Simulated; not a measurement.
**NaScSe2: a short molecular-dynamics run**

What does NaScSe2 do over 60 steps of 2 fs under a Nosé-Hoover thermostat at 900 K? The cell is a database structure of 4 atoms, taken as it stands, without a relaxation.

Method: DFT PBEsol, plane waves, PAW, scalar-relativistic, no spin polarisation.

## (1) The system as given

The cell holds 4 atoms (NaScSe2): a = 3.910 Å, b = 3.910 Å, c = 7.247 Å, α = 105.65°, β = 105.65°, γ = 60.00°.

Coordinates:

```xyz
4
Lattice="1.9548 3.3859 0.0000 -1.9548 3.3859 0.0000 0.0000 -2.2572 6.8861" Properties=species:S:1:pos:R:3 pbc="T T T"
Na    0.0000    0.0000    0.0000
Sc    0.0000    2.2572    3.4430
Se    0.0000    0.0000    4.9493
Se    0.0000    4.5145    1.9368
```

## (2) Molecular dynamics

input.yaml reads:

```yaml
crystal:
  lattice:
    - [1.95483298, 3.38587004, -9.0e-07]
    - [-1.95483298, 3.38587004, -9.0e-07]
    - [0.0, -2.25724486, 6.8860546]
  atoms:
    - { symbol: Na, position: [0.0, 0.0, 0.0] }
    - { symbol: Sc, position: [0.5, 0.5, 0.5] }
    - { symbol: Se, position: [0.23958, 0.23958, 0.71874] }
    - { symbol: Se, position: [0.76042, 0.76042, 0.28126] }
kpoints:
  mp_grid: { grid: [4, 4, 2] }
magnetization:
  spin_polarized: false
scf:
  occupations: { method: cold, width: 0.15 }
  initial_density: { chi_scale: 0.0 }
hamiltonian:
  pseudopotentials: { kind: paw }
  xc: pbesol
basis:
  ecutwfc: "200 eV"
md:
  timestep: 2.0
  n_steps: 60
  ensemble: nvt_nose_hoover
  temperature: 900.0
  initial_velocities: maxwell_boltzmann
  seed: 442457
```

The run is started by

```console
$ dft run input.yaml --threads 2 --pin off --max-ram 2560MiB --backend cpu --events-out ev --progress --plain --runs-dir out
```

What it wrote:

```text
Warning: md: disabling space-group detection — thermal motion breaks the input geometry's symmetry, so no spatial operation reduces the k-mesh or symmetrises the density; time reversal is kept, so that k and −k are solved as one point where they differ and the mesh holds both, and exact exchange and, on two spinor components, a DFT+U term hold to it where the run has them: on two components no moment then forms, and a state that bears one, which a typed moment (crystal.atoms[].spin; refused beside efield: under a hybrid functional) reaches, can lie lower, under hf by electronvolts; crystal.symmetry.detect: false (a key that needs symmetry detection or time reversal refuses this as the deck is read) with time_reversal: false beside it drops time reversal too
Warning: basis.ecutwfc = 200 eV is below the records' recommended 420 eV, and the density's cutoff is lower with it unless basis.ecutrho_ratio is high enough to keep the records' density cutoff: compare with a run at a higher cutoff
Warning: RAYON_NUM_THREADS=2 ignored (pool sized by the plan → 2); use --threads N
Engine: dft, x86_64-unknown-linux-gnu
Pseudopotentials: kind: paw
Pseudopotential: Na, paw, valence charge 9, recommended cutoff 420 eV (normal), Na.paw
Pseudopotential: Sc, paw, valence charge 11, recommended cutoff 420 eV (normal), Sc.paw
Pseudopotential: Se, paw, valence charge 16, recommended cutoff 420 eV (normal), Se.paw
Functional definition: PBEsol
  exchange = pbesol_x
  correlation = pbesol_c
Crystal: 4 atoms, lattice volume = 91.155 Å³
Basis set: ecut = 200 eV, 609 PW (Γ), exchange–correlation on 40×40×72 points (8 copies of the dense FFT grid, shifted against one another)
Bands: 32, of which v1, the nominal top of the filled ones, is band 26 counted from 1 (25 counted from 0)
Symmetry: 1 space group operations
k-points: 20 of 32 (time reversal used)
Non-local potential: Na, projectors of the file, l = 0: 3, l = 1: 2, l = 2: 1
Non-local potential: Sc, projectors of the file, l = 0: 3, l = 1: 2, l = 2: 3, l = 3: 1
Non-local potential: Se, projectors of the file, l = 0: 2, l = 1: 2, l = 2: 3, l = 3: 1
PAW form: soft (Blöchl's): semilocal exchange-correlation on the pseudo side does not see the compensation charge
PAW frozen core: Na, regenerated for the run's functional, and the local potential with it (the file was generated under x = pbe(κ = 0.804, μ = 0.2195149727645171), c = pbe(β = 0.06672455060314922))
PAW frozen core: Sc, regenerated for the run's functional, and the local potential with it (the file was generated under x = pbe(κ = 0.804, μ = 0.2195149727645171), c = pbe(β = 0.06672455060314922))
PAW frozen core: Se, regenerated for the run's functional, and the local potential with it (the file was generated under x = pbe(κ = 0.804, μ = 0.2195149727645171), c = pbe(β = 0.06672455060314922))
PAW one-centre angular grid: Na, 110 points (default); XC on 64 Gauss nodes
PAW one-centre angular grid: Sc, 590 points (default); XC on 64 Gauss nodes
PAW one-centre angular grid: Se, 590 points (default); XC on 64 Gauss nodes
Initial density: superposition of atomic densities (chi_scale 0, normalization cell)
Initial wavefunctions: pseudopotential atomic-orbital guess
Functional: x = pbesol(κ = 0.804, μ = 0.12345679012345678), c = pbesol(β = 0.046)
SCF iter   1: F=—  HF=-14433.082458 eV  |F-HF|=—  |Δ(HF+E_count)|=         —  Δρ=5.79e-2  dr2=3.14e0  ethr=3.10e-3  ⟨swp⟩=4.5  Hψ=2170  notcnv=0
preconditioner: auto → Resta (q_TF=auto, 2.485 Å⁻¹)  ε∞=4.0  [insulator: Δε(μ)=2.250 eV  Ē_g=9.049 eV  σ=0.150 eV  W_gap=1.00  n_scr=28 (ndim 8)  ℏωp=15.6 eV  f_vac=0.015  D(μ)=-0.00/eV (n_scr^D=0)  ε∞_Penn≈4.0]
SCF iter   2: F=—  HF=-14431.127558 eV  |F-HF|=—  |Δ(HF+E_count)|=    1.95e0  S|Δr|=    0.00e0  Δρ=2.05e-2  dr2=5.63e-1  ethr=3.10e-3  ⟨swp⟩=2.2  Hψ=1417  notcnv=0  defer=21
SCF iter   3: F=—  HF=-14430.826664 eV  |F-HF|=—  |Δ(HF+E_count)|=   3.01e-1  S|Δr|=   1.99e-7  Δρ=5.90e-3  dr2=5.28e-2  ethr=1.08e-3  ⟨swp⟩=2.0  Hψ=1198  notcnv=0  defer=21
SCF iter   4: F=—  HF=-14430.818511 eV  |F-HF|=—  |Δ(HF+E_count)|=   8.15e-3  S|Δr|=   1.36e-7  Δρ=1.67e-3  dr2=2.36e-3  ethr=1.02e-4  ⟨swp⟩=2.0  Hψ=778  notcnv=0  defer=21
SCF iter   5: F=—  HF=-14430.818908 eV  |F-HF|=—  |Δ(HF+E_count)|=   3.97e-4  S|Δr|=   4.98e-8  Δρ=3.75e-4  dr2=2.19e-4  ethr=4.54e-6  ⟨swp⟩=2.0  Hψ=739  notcnv=0  defer=21
SCF iter   6: F=—  HF=-14430.818915 eV  |F-HF|=—  |Δ(HF+E_count)|=   6.96e-6  S|Δr|=   7.83e-8  Δρ=1.71e-4  dr2=5.24e-5  ethr=4.22e-7  ⟨swp⟩=2.6  Hψ=1009  notcnv=0  defer=21
SCF iter   7: F=—  HF=-14430.819027 eV  |F-HF|=—  |Δ(HF+E_count)|=   1.13e-4  S|Δr|=   4.73e-8  Δρ=6.37e-5  dr2=4.18e-6  ethr=1.01e-7  ⟨swp⟩=2.0  Hψ=804  notcnv=0  defer=21
SCF iter   8: F=—  HF=-14430.819028 eV  |F-HF|=—  |Δ(HF+E_count)|=   8.18e-7  S|Δr|=   7.24e-9  Δρ=1.36e-5  dr2=2.09e-7  ethr=8.05e-9  ⟨swp⟩=2.0  Hψ=1108  notcnv=0  defer=21
SCF iter   9: F=—  HF=-14430.819028 eV  |F-HF|=—  |Δ(HF+E_count)|=   5.18e-9  S|Δr|=   1.84e-9  Δρ=2.41e-6  dr2=7.49e-9  ethr=4.02e-10  ⟨swp⟩=2.0  Hψ=733  notcnv=0  defer=21
SCF iter  10: F=-14430.819028 eV  HF=-14430.819028 eV  |F-HF|=9.09e-11  |Δ(HF+E_count)|=   3.06e-9  S|Δr|=  1.08e-10  Δρ=3.87e-7  dr2=1.68e-10  ethr=7.69e-12  ⟨swp⟩=3.2  Hψ=1765  notcnv=0
SCF 1 converged in 10 iterations: F = -14430.819028 eV  dr2 = 1.68e-10
md step     0: t =     0.00 fs  T =   900.0 K  F+E_penalty+E_count = -14430.81902836 eV  E_kin = 0.349002 eV  conserved = -14430.47002636 eV  (10 SCF iters)
Initial density: handed on by an earlier stage of this run
Initial wavefunctions: those handed on with the density
iter 1 solved again at ethr=3.33e-6 eV; its pass at ethr=3.10e-3 eV (dr2=1.73e-3 eV) is discarded
SCF iter   1: F=—  HF=-14430.818237 eV  |F-HF|=—  |Δ(HF+E_count)|=         —  Δρ=2.00e-3  dr2=1.74e-3  ethr=3.33e-6  ⟨swp⟩=2.0  Hψ=2912  notcnv=0
preconditioner: auto → Resta (q_TF=auto, 2.485 Å⁻¹)  ε∞=4.8  [insulator: Δε(μ)=1.207 eV  Ē_g=7.949 eV  σ=0.150 eV  W_gap=1.00  n_scr=28 (ndim 8)  ℏωp=15.6 eV  f_vac=0.059  D(μ)=0.00/eV (n_scr^D=0)  ε∞_Penn≈4.8]
SCF iter   2: F=—  HF=-14430.818105 eV  |F-HF|=—  |Δ(HF+E_count)|=   1.32e-4  S|Δr|=   4.10e-8  Δρ=9.69e-4  dr2=3.77e-4  ethr=3.33e-6  ⟨swp⟩=1.3  Hψ=672  notcnv=0
SCF iter   3: F=—  HF=-14430.818145 eV  |F-HF|=—  |Δ(HF+E_count)|=   4.02e-5  S|Δr|=   1.88e-8  Δρ=1.70e-4  dr2=3.07e-5  ethr=7.25e-7  ⟨swp⟩=2.0  Hψ=865  notcnv=0
SCF iter   4: F=—  HF=-14430.818259 eV  |F-HF|=—  |Δ(HF+E_count)|=   1.13e-4  S|Δr|=   1.69e-8  Δρ=4.93e-5  dr2=4.42e-6  ethr=5.89e-8  ⟨swp⟩=2.0  Hψ=842  notcnv=0
SCF iter   5: F=—  HF=-14430.818259 eV  |F-HF|=—  |Δ(HF+E_count)|=   5.34e-7  S|Δr|=   6.18e-9  Δρ=2.08e-5  dr2=5.46e-7  ethr=8.50e-9  ⟨swp⟩=2.0  Hψ=759  notcnv=0
SCF iter   6: F=—  HF=-14430.818259 eV  |F-HF|=—  |Δ(HF+E_count)|=   1.24e-8  S|Δr|=  7.86e-10  Δρ=3.41e-6  dr2=1.77e-8  ethr=1.05e-9  ⟨swp⟩=2.0  Hψ=800  notcnv=0
SCF iter   7: F=-14430.818259 eV  HF=-14430.818259 eV  |F-HF|=4.18e-10  |Δ(HF+E_count)|=  4.98e-10  S|Δr|=  1.23e-10  Δρ=1.26e-6  dr2=2.40e-9  ethr=7.69e-12  ⟨swp⟩=3.9  Hψ=1824  notcnv=0
SCF 2 converged in 7 iterations: F = -14430.818259 eV  dr2 = 2.40e-9
md step     1: t =     2.00 fs  T =   898.0 K  F+E_penalty+E_count = -14430.81825918 eV  E_kin = 0.348225 eV  conserved = -14430.47003459 eV  (7 SCF iters)
iter 1 solved again at ethr=3.28e-6 eV; its pass at ethr=3.10e-3 eV (dr2=1.71e-3 eV) is discarded
SCF iter   1: F=—  HF=-14430.812937 eV  |F-HF|=—  |Δ(HF+E_count)|=         —  Δρ=1.99e-3  dr2=1.75e-3  ethr=3.28e-6  ⟨swp⟩=2.1  Hψ=2927  notcnv=0
preconditioner: auto → Resta (q_TF=auto, 2.485 Å⁻¹)  ε∞=4.8  [insulator: Δε(μ)=1.209 eV  Ē_g=7.955 eV  σ=0.150 eV  W_gap=1.00  n_scr=28 (ndim 8)  ℏωp=15.6 eV  f_vac=0.061  D(μ)=0.00/eV (n_scr^D=0)  ε∞_Penn≈4.8]
SCF iter   2: F=—  HF=-14430.812801 eV  |F-HF|=—  |Δ(HF+E_count)|=   1.36e-4  S|Δr|=   3.75e-8  Δρ=9.63e-4  dr2=3.72e-4  ethr=3.28e-6  ⟨swp⟩=1.3  Hψ=675  notcnv=0
SCF iter   3: F=—  HF=-14430.812841 eV  |F-HF|=—  |Δ(HF+E_count)|=   4.00e-5  S|Δr|=   1.90e-8  Δρ=1.75e-4  dr2=3.19e-5  ethr=7.16e-7  ⟨swp⟩=2.0  Hψ=864  notcnv=0
SCF iter   4: F=—  HF=-14430.812923 eV  |F-HF|=—  |Δ(HF+E_count)|=   8.16e-5  S|Δr|=   1.45e-8  Δρ=4.87e-5  dr2=4.31e-6  ethr=6.13e-8  ⟨swp⟩=2.0  Hψ=837  notcnv=0
SCF iter   5: F=—  HF=-14430.812927 eV  |F-HF|=—  |Δ(HF+E_count)|=   3.98e-6  S|Δr|=   5.50e-9  Δρ=2.06e-5  dr2=5.27e-7  ethr=8.30e-9  ⟨swp⟩=2.0  Hψ=758  notcnv=0
SCF iter   6: F=—  HF=-14430.812927 eV  |F-HF|=—  |Δ(HF+E_count)|=   1.59e-8  S|Δr|=  5.29e-10  Δρ=3.33e-6  dr2=1.72e-8  ethr=1.01e-9  ⟨swp⟩=2.0  Hψ=800  notcnv=0
SCF iter   7: F=-14430.812927 eV  HF=-14430.812927 eV  |F-HF|=3.71e-10  |Δ(HF+E_count)|=  4.29e-10  S|Δr|=  1.27e-10  Δρ=1.24e-6  dr2=2.33e-9  ethr=7.69e-12  ⟨swp⟩=3.9  Hψ=1822  notcnv=0
SCF 3 converged in 7 iterations: F = -14430.812927 eV  dr2 = 2.33e-9
md step     2: t =     4.00 fs  T =   884.3 K  F+E_penalty+E_count = -14430.81292673 eV  E_kin = 0.342897 eV  conserved = -14430.47003063 eV  (7 SCF iters)
[... from here on, the SCF cycles and remarks between the steps are left out ...]
md step     3: t =     6.00 fs  T =   859.1 K  F+E_penalty+E_count = -14430.80313019 eV  E_kin = 0.333123 eV  conserved = -14430.47001442 eV  (7 SCF iters)
```

(Continued in part 2 of 2.)

Run time: the run behind this (4 atoms in its input) needed 69 s on 2 threads of AMD EPYC 7571. The host was shared, and the program was a development build.
